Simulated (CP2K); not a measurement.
Runs of CP2K 2026.2 on NbC (Niobocarbide). The structure is cubic, space group Fm-3m (No. 225). The conventional cell has a = 4.469 Å, b = 4.469 Å, c = 4.469 Å, α = 90.00°, β = 90.00°, γ = 90.00°. Nb (site symmetry m-3m) is surrounded by 6 C at 2.23 Å. Around C (site symmetry m-3m) lie 6 Nb at 2.23 Å. 

```csv
level,gap on the mesh (eV),pressure (GPa)
PBE,none,(a)
HLE16,none,(b)
PBEsol,none,-0.4
revPBE,none,7.7
PW91,none,6.5
```

Alike in all rows: task single point; potentials or basis POTENTIAL_UZH Nb GTH-PBE-q13, C GTH-PBE-q4; TZVP-MOLOPT-PBE-GTH basis; no spin polarisation; cell as given; k mesh 10 × 10 × 10; smearing fermi-dirac 0.05 eV.

Problem. Fill in the values left out.

Solution. (a) 5.8; (b) -52.2.

Caveats: the basis of atomic orbitals isn't converged, which shifts pressures, moduli and gaps; the potentials were made for another functional, which shifts forces and pressure (some runs); the potentials were made for a functional far from this one (some runs); the cell as given lies far from equilibrium (some runs).

A k mesh can miss the band edges, and the runs leave out spin-orbit coupling on Nb.

A gap of «none» marks a metal or a gap under the smearing width.

Wall time of the runs with 2 atoms in the input: PBE single point, 72 s; revPBE single point, 73 s; PBEsol single point, 75 s; PW91 single point, 78 s; HLE16 single point, 81 s. They ran on one thread of Intel Xeon 6975P-C (Granite Rapids). The times give a sense of scale, and aren't a controlled comparison. The hosts were shared with other jobs.
